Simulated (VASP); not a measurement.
# HfSi2: relaxation of cell and atoms with optB88-vdW

Crystal: HfSi2.

```xyz
6
Lattice="1.8360 -7.2850 0.0000 1.8360 7.2850 0.0000 0.0000 0.0000 3.6410" Properties=species:S:1:pos:R:3 pbc="T T T"
Hf    1.8360    5.7406    0.9103
Hf    1.8360   -5.7406    2.7308
Si    1.8360   -3.6425    0.9103
Si    1.8360    3.6425    2.7308
Si    1.8360    0.8596    0.9103
Si    1.8360   -0.8596    2.7308
```

| Quantity | Value |
| --- | --- |
| Program | VASP 6.6.1 |
| Task | relaxation of cell and atoms |
| Functional | optB88-vdW |
| Potentials or basis | VASP PAW PBE potentials, release 64 (Hf_pv, Si) |
| Cutoff | 600 eV |
| k mesh | 8 × 8 × 7 |
| Occupations | fermi-dirac, width 0.05 eV |
| Spin | no spin polarisation |
| Further INCAR settings | ALGO = Normal; EDIFF = 1e-06; IBRION = 2; EDIFFG = -0.01; NSW = 60; ISIF = 3 |

- Relaxed volume: 16.58 Å³/atom
- Relaxed cell: a = 7.597 Å, b = 7.597 Å, c = 3.662 Å, α = 90.00°, β = 90.00°, γ = 151.92°
- Space group after relaxing (to 0.05 Å): Cmcm (No. 63)
- Energy gained by relaxing: 11.7 meV/atom
- Ionic steps: 11
- Pressure after relaxing: 0.0 GPa
- Largest force after relaxing: 0.007 eV/Å
- Band gap on the k mesh: none (metal or under the smearing width)

Forces in eV/Å, atoms in the order of the input:
```
Hf   0.000  0.002  0.000
Hf   0.000 -0.002  0.000
Si   0.000 -0.007  0.000
Si   0.000  0.007  0.000
Si   0.000  0.000  0.000
Si   0.000  0.000  0.000
```

Step by step:
```csv
step,energy change (eV),largest force (eV/Å),pressure (GPa),volume (Å³)
1,0.0000,0.6828,2.63,97.40
2,-0.0349,0.3663,-2.48,101.20
3,-0.0403,0.4495,-1.19,100.15
4,-0.0622,0.1723,-0.32,99.55
5,-0.0650,0.0185,0.13,99.26
6,-0.0687,0.0645,0.07,99.37
7,-0.0692,0.0915,0.04,99.42
8,-0.0699,0.0276,-0.03,99.51
9,-0.0699,0.0120,-0.06,99.54
10,-0.0699,0.0054,0.08,99.45
11,-0.0700,0.0066,0.03,99.49
```

Final structure:
```
CELL_PARAMETERS angstrom
1.84280 -7.37028 0.00000
1.84280 7.37028 0.00000
0.00000 0.00000 3.66247
ATOMIC_POSITIONS crystal
Hf 0.10639 0.89361 0.25000
Hf 0.89361 0.10639 0.75000
Si 0.74961 0.25039 0.25000
Si 0.25039 0.74961 0.75000
Si 0.44639 0.55361 0.25000
Si 0.55361 0.44639 0.75000
```

Levels at points of the mesh, in eV from the Fermi level:
```csv
k point,band 15,band 16,band 17,band 18,band 19,band 20,band 21,band 22
"(0.00, 0.00, 0.00)",-2.48,-2.48,-2.41,-0.09,1.35,1.37,1.57,1.85
"(0.50, 0.00, 0.00)",-1.99,-1.52,-0.83,-0.49,-0.39,0.74,0.92,2.13
"(0.50, 0.50, 0.00)",-2.69,-2.07,-1.59,0.32,1.26,1.32,1.61,1.92
```

It took 33 min on 1 thread of Intel(R) Xeon(R) Platinum 8488C (Sapphire Rapids) (shared host), peak memory 0.97 GiB.

Caveat: the PAW data sets were made with another functional, which shifts forces and pressure a little. The run has no spin-orbit coupling, so splittings on Hf are missing.
